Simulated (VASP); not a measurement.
## GaAs: single point with PBE

Crystal: GaAs.

```
CELL_PARAMETERS angstrom
2.67506 0.00000 0.00000
0.00000 5.26948 0.00000
0.00000 0.00000 2.82210
ATOMIC_POSITIONS crystal
As 0.00000 0.00000 0.00061
Ga 0.00000 0.50000 0.64939
```

Measurements of this composition are mostly on another form, of space group No. 216.

```yaml
Program: VASP 6.6.1
Task: single point
Functional: PBE
Potentials_or_basis: VASP PAW PBE potentials, release 64 (As_GW, Ga_d_GW)
Cutoff: 450 eV
k_mesh: 6 × 3 × 6
Occupations: gaussian, width 0.02 eV
Spin: no spin polarisation
```

```
Largest force          : 0.075 eV/Å
Band gap on the k mesh : none (metal or under the smearing width)
```

Forces on the atoms (eV/Å):
```
As   0.000  0.000 -0.075
Ga   0.000  0.000  0.075
```

Levels at points of the mesh, in eV from the Fermi level:
| k point | band 6 | band 7 | band 8 | band 9 | band 10 | band 11 | band 12 | band 13 |
| --- | --- | --- | --- | --- | --- | --- | --- | --- |
| (0.00, 0.00, 0.00) | -13.92 | -7.85 | -5.66 | 3.59 | 5.37 | 6.81 | 7.56 | 9.74 |
| (0.50, 0.00, 0.00) | -10.42 | -6.26 | -3.24 | -2.57 | -1.79 | 3.37 | 6.03 | 9.93 |
| (0.00, 0.00, 0.50) | -11.06 | -6.93 | -3.31 | -2.32 | -2.19 | 1.03 | 7.37 | 12.21 |
| (0.50, 0.00, 0.50) | -7.47 | -3.77 | -3.63 | -0.02 | 0.51 | 1.21 | 1.53 | 4.26 |

Run time: 7.6 s on 1 thread of Intel(R) Xeon(R) 6975P-C (Granite Rapids), with other jobs on the host, peak memory 0.15 GiB.

Caveat: the k mesh is coarse (spacing up to 0.40 Å⁻¹), so the values aren't converged.
